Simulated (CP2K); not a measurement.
**YN: equation of state with LDA**

The system is YN.

```
CELL_PARAMETERS angstrom
3.74483 0.00000 0.00000
1.87241 3.24312 0.00000
1.87241 1.08104 3.05764
ATOMIC_POSITIONS crystal
Y 0.00000 0.00000 0.00000
N 0.25000 0.25000 0.25000
```

The cell comes from a database or a generator and needn't be the stable form of this composition.

```yaml
Program: CP2K 2026.2
Task: equation of state
Functional: LDA
Potentials_or_basis: GTH_POTENTIALS Y GTH-PADE-q11, N GTH-PADE-q5; TZVP-MOLOPT-PBE-GTH basis
Density_cutoff: 6123 eV
k_mesh: 9 × 9 × 9
Occupations: fermi-dirac, width 0.05 eV
Spin: no spin polarisation
```

```yaml
Equilibrium_volume: "17.38 Å³/atom (rough: see the caveat)"
Bulk_modulus: 129 GPa (rough)
```

Energy against volume, from the lowest point:
```tsv
volume (Å³/atom)	energy (meV/atom)
17.453	0.00
17.825	4.27
18.196	14.11
18.567	28.97
18.939	48.45
19.310	71.94
19.681	99.11
```

All runs of the series together: 8.3 min on 2 threads of Arm Neoverse N1 (shared host).

Caveat: the minimum lies near or beyond the end of the volumes run; the basis of atomic orbitals isn't converged, which shifts pressures, moduli and gaps.
